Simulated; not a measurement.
# Structure relaxation of BiPd

Computed with DFT PBE, scalar-relativistic, plane waves, PAW.

The start is a database structure of BiPd, space group Cmc2_1 (No. 36).

Input of the last, converged step (default PAW datasets):

```yaml
crystal:
  lattice:
    - [4.4689226477, -3.6438220303, 0.0]
    - [4.4689226477, 3.6438220303, 0.0]
    - [0.0, 0.0, 10.7880849037]
  atoms:
    - { symbol: Bi, position: [0.1181330554, 0.8818669446, 0.991258606] }
    - { symbol: Bi, position: [0.8818669446, 0.1181330554, 0.491258606] }
    - { symbol: Bi, position: [0.6323637743, 0.3676362257, 0.9982253205] }
    - { symbol: Bi, position: [0.3676362257, 0.6323637743, 0.4982253205] }
    - { symbol: Bi, position: [0.3957684445, 0.1527559457, 0.2799958459] }
    - { symbol: Bi, position: [0.6042315555, 0.8472440543, 0.7799958459] }
    - { symbol: Bi, position: [0.8472440543, 0.6042315555, 0.2799958459] }
    - { symbol: Bi, position: [0.1527559457, 0.3957684445, 0.7799958459] }
    - { symbol: Pd, position: [0.084888616, 0.915111384, 0.7209862374] }
    - { symbol: Pd, position: [0.915111384, 0.084888616, 0.2209862374] }
    - { symbol: Pd, position: [0.6749411245, 0.3250588755, 0.7266609646] }
    - { symbol: Pd, position: [0.3250588755, 0.6749411245, 0.2266609646] }
    - { symbol: Pd, position: [0.3790596745, 0.1291292892, 0.5574385899] }
    - { symbol: Pd, position: [0.6209403255, 0.8708707108, 0.0574385899] }
    - { symbol: Pd, position: [0.8708707108, 0.6209403255, 0.5574385899] }
    - { symbol: Pd, position: [0.1291292892, 0.3790596745, 0.0574385899] }
basis:
  ecutwfc: 420
kpoints:
  mp_grid: { grid: [8, 8, 4] }
hamiltonian:
  xc: pbe
scf:
  occupations: { method: gaussian, width: 0.1 }
output:
  forces: true
  stress: true
  eigenvalues: true
relax:
  adjacent_minimum: "off"
  f_tol: 0.01
  max_steps: 80
  cell: { stress_tol: 0.05 }
```

Launched as:

```bash
dft run input.yaml --threads 4 --pin off --max-ram 10240MiB --backend cpu --events-out ev --progress --plain --runs-dir out
```

Time: 7.8 min on 4 threads of Intel(R) Xeon(R) Platinum 8488C (Sapphire Rapids), on a shared host, peak memory 2.9 GiB.

The program printed at the end:

```
SCF converged after 9 iterations
Free energy (F): -154959.980844 eV
Harris-Foulkes:  -154959.980844 eV  (|F-HF|=2.91e-11)
Internal energy: -154959.946407 eV  (E = F + TS)
E sigma→0 (E₀):  -154959.963626 eV
Entropy (-TS):   -0.034437 eV (-2.152 meV/atom)
Fermi energy:    15.177550 eV
--- Per-component energies (eV) ---
  E_band       = -2036.563275
  E_kinetic    = 6542.225076
  E_local      = -28957.265461  (includes V_loc(G=0)·N_el)
  E_nonlocal   = 6229.628904
  E_hartree    = 10971.544463
  E_xc         = -2561.368180
  E_vxc        = -2849.585334  (∫ρ·V_xc dr)
  E_paw        = -115320.611739  (= ΣΔE_a)
  E_vpaw       = -4944.653453  (= ΣTr[D̂ρ^β])
  E_aug_tail   = -0.001928  (compensation charges beyond the density's cutoff)
  E_ewald      = -31864.097541
  E_smearing   = -0.034437  (= −TS)
  E_closure    = 0.000000  (closes the sum)
  Σ components = -154959.980844   (vs F -154959.980844, Δ=0.00e0)
--- Forces (eV/Å), atoms counted from 1 ---
  atom   1  Bi     0.00000000    -0.00239407    -0.00063363
  atom   2  Bi     0.00000000     0.00239407    -0.00063363
  atom   3  Bi     0.00000000     0.00193610    -0.00407848
  atom   4  Bi     0.00000000    -0.00193610    -0.00407848
  atom   5  Bi    -0.00037551    -0.00127640     0.00168312
  atom   6  Bi     0.00037551     0.00127640     0.00168312
  atom   7  Bi     0.00037551    -0.00127640     0.00168312
  atom   8  Bi    -0.00037551     0.00127640     0.00168312
  atom   9  Pd     0.00000000    -0.00189758     0.00219581
  atom  10  Pd     0.00000000     0.00189758     0.00219581
  atom  11  Pd     0.00000000     0.00030630     0.00111163
  atom  12  Pd     0.00000000    -0.00030630     0.00111163
  atom  13  Pd     0.00061521    -0.00067162    -0.00098076
  atom  14  Pd    -0.00061521     0.00067162    -0.00098076
  atom  15  Pd    -0.00061521    -0.00067162    -0.00098076
  atom  16  Pd     0.00061521     0.00067162    -0.00098076
  max |Σ_I F_I| component: 7.63e-8 eV/Å
--- Stress (GPa, compression-positive) ---
       -0.016509       0.000000       0.000000
        0.000000       0.004248       0.000000
        0.000000       0.000000      -0.028222
  P = ⅓ Tr σ = -0.0135 GPa (-0.135 kbar)
--- Relaxed structure (4 steps of the walk, 4 accepted, 1 SCFs on fresh bases) ---
  F+E_penalty+E_count = -154959.98084427 eV   max|allowed force component| = 4.078e-3 eV/Å   (the final SCF, on the basis selected at the relaxed cell)
  cell:  # Å, volume = 351.3792 Å³
    - [4.435802, -3.653949, 0.000000]
    - [4.435802, 3.653949, 0.000000]
    - [0.000000, 0.000000, 10.839556]
  atoms:
    - { symbol: Bi, position: [0.122382, 0.877618, 0.993393] }
    - { symbol: Bi, position: [0.877618, 0.122382, 0.493393] }
    - { symbol: Bi, position: [0.633213, 0.366787, 0.998507] }
    - { symbol: Bi, position: [0.366787, 0.633213, 0.498507] }
    - { symbol: Bi, position: [0.393929, 0.149702, 0.278923] }
    - { symbol: Bi, position: [0.606071, 0.850298, 0.778923] }
    - { symbol: Bi, position: [0.850298, 0.606071, 0.278923] }
    - { symbol: Bi, position: [0.149702, 0.393929, 0.778923] }
    - { symbol: Pd, position: [0.087196, 0.912804, 0.721643] }
    - { symbol: Pd, position: [0.912804, 0.087196, 0.221643] }
    - { symbol: Pd, position: [0.671692, 0.328308, 0.727983] }
    - { symbol: Pd, position: [0.328308, 0.671692, 0.227983] }
    - { symbol: Pd, position: [0.376506, 0.131125, 0.556314] }
    - { symbol: Pd, position: [0.623494, 0.868875, 0.056314] }
    - { symbol: Pd, position: [0.868875, 0.623494, 0.556314] }
    - { symbol: Pd, position: [0.131125, 0.376506, 0.056314] }
```

Absolute energies hang on the potentials; compare differences alone.

The result has space group Cmc2_1 (No. 36). Around Bi on Wyckoff site a (2 atoms of the primitive cell) lie 7 Pd at 2.91–2.96 Å; Bi on Wyckoff site a (2 atoms of the primitive cell) is coordinated by 5 Pd at 2.94–2.95 Å, 2 Pd at 3.17–3.34 Å and 8 Bi at 3.58–3.83 Å; Bi on Wyckoff site b (4 atoms of the primitive cell) has 7 Pd at 2.90–3.06 Å; around Pd on Wyckoff site a (2 atoms of the primitive cell) lie 3 Pd at 2.89–3.04 Å and 7 Bi at 2.91–3.17 Å.

Against the elements it lies at -0.30 eV/atom. The zero of energy is the elements' standard structures at the same level; no fitted shifts are applied.

The k mesh leaves about 4 meV/atom of noise in metals. Spin–orbit coupling is left out.

Symmetry constrained the relaxation, so the result can be a saddle point.